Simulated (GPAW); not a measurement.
Crystal: Sb.

```
CELL_PARAMETERS angstrom
3.16000 0.00000 0.00000
0.00000 3.16000 0.00000
0.00000 0.00000 3.16000
ATOMIC_POSITIONS crystal
Sb 0.00000 0.00000 0.00000
```

This isn't the form of Sb at room conditions, which is rhombohedral.

```yaml
Program: GPAW 26.7.0
Task: relaxation of cell and atoms
Functional: PBEsol
Dispersion: D4
Potentials_or_basis: PAW data sets generated in the run's folder for this functional
Cutoff: 600 eV
Basis: pw
k_mesh: 8 × 8 × 8
Occupations: fermi-dirac, width 0.05 eV
Spin: no spin polarisation
```

At the start: pressure -6.3 GPa; volume 31.55 Å³/atom.

Question: Where does the relaxation end?

Answer: Over 4 steps the energy falls by 75.8 meV/atom and the volume is 28.05 Å³/atom (-11.1 %); space group Pm-3m (No. 221, to 0.05 Å).

Step by step:
```tsv
step	energy change (eV)	largest force (eV/Å)	pressure (GPa)	volume (Å³)
1	0.0000	0.0000	-6.26	31.55
2	-0.0519	0.0000	-3.90	29.93
3	-0.0749	0.0000	0.77	27.73
4	-0.0758	0.0000	-0.05	28.05
```

Final structure:
```
Sb
1.0
     3.03857    0.00000    0.00000
     0.00000    3.03857    0.00000
     0.00000    0.00000    3.03857
Sb
1
Direct
  0.00000 0.00000 0.00000
```

Caveat: the real-space grid changes only in steps as the cell moves; pairwise dispersion overbinds metals, which lowers pressure and volume.

Cost: the PBEsol+D4 cell relaxation behind this took 19 s of wall time on one thread of AMD EPYC 9R45 (Zen 5). The host was shared with other jobs, which can slow a run.
